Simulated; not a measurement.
ZrO$_{2}$ (Fm-3m), random displacements

The calculation used DFT PBE, scalar-relativistic, plane waves, PAW. Cutoff 420 eV, Γ-centred 6×6×6 k-points, Gaussian smearing of 0.05 eV. No spin polarisation. Energies are free energies at this smearing, counted from the undisturbed cell; pressure is positive in compression.

The undisturbed cell (as given, not relaxed at this level; this fluorite-type form isn't the usual structure):

```
CELL_PARAMETERS angstrom
5.07000 0.00000 0.00000
0.00000 -5.07000 0.00000
0.00000 0.00000 -5.07000
ATOMIC_POSITIONS crystal
Zr 0.00000 0.50000 0.50000
Zr 0.50000 0.00000 0.50000
Zr 0.50000 0.50000 0.00000
Zr 0.00000 0.00000 0.00000
O 0.25000 0.25000 0.25000
O 0.75000 0.75000 0.25000
O 0.75000 0.25000 0.75000
O 0.25000 0.75000 0.75000
O 0.75000 0.75000 0.75000
O 0.25000 0.25000 0.75000
O 0.25000 0.75000 0.25000
O 0.75000 0.25000 0.25000
```

After a displacement of all atoms with no net shift and a strain of the cell, the run gives ΔE = 92.1 meV/atom; stress (xx, yy, zz, yz, xz, xy; compression positive) (22.32, 14.16, 4.71, 1.85, 4.33, 5.50) GPa; gap on the mesh 2.93 eV.

```csv
atom,Fx (eV/Å),Fy,Fz
Zr1,-1.350,-1.352,0.463
Zr2,1.140,0.590,1.100
Zr3,1.511,0.133,-1.175
Zr4,-2.597,-1.000,-1.832
O5,1.332,0.330,0.779
O6,-1.456,-0.652,1.835
O7,-0.026,0.397,-0.004
O8,0.353,1.210,1.526
O9,0.430,-0.314,-1.698
O10,0.163,-0.208,-0.162
O11,1.702,0.207,-0.466
O12,-1.200,0.658,-0.366
```

Question: Which displacements (Å, in the unstrained cell) and strain were applied?

Answer:
| atom | ux | uy | uz |
| --- | --- | --- | --- |
| Zr1 | 0.00 | 0.12 | 0.00 |
| Zr2 | 0.03 | -0.04 | 0.01 |
| Zr3 | -0.06 | -0.06 | 0.04 |
| Zr4 | 0.11 | 0.04 | 0.04 |
| O5 | -0.05 | -0.03 | 0.00 |
| O6 | 0.09 | 0.08 | -0.07 |
| O7 | 0.02 | -0.01 | -0.01 |
| O8 | -0.03 | -0.02 | -0.08 |
| O9 | -0.09 | 0.00 | 0.10 |
| O10 | 0.02 | -0.01 | -0.01 |
| O11 | -0.06 | -0.08 | -0.02 |
| O12 | 0.03 | -0.01 | 0.00 |
Strain (Voigt, engineering shear): (-0.0238, -0.0045, 0.0176, -0.0183, -0.0440, -0.0245).

Cost: 1 run of about 0.36 core-minutes, on AMD EPYC 9R45 (Zen 5) (shared hosts).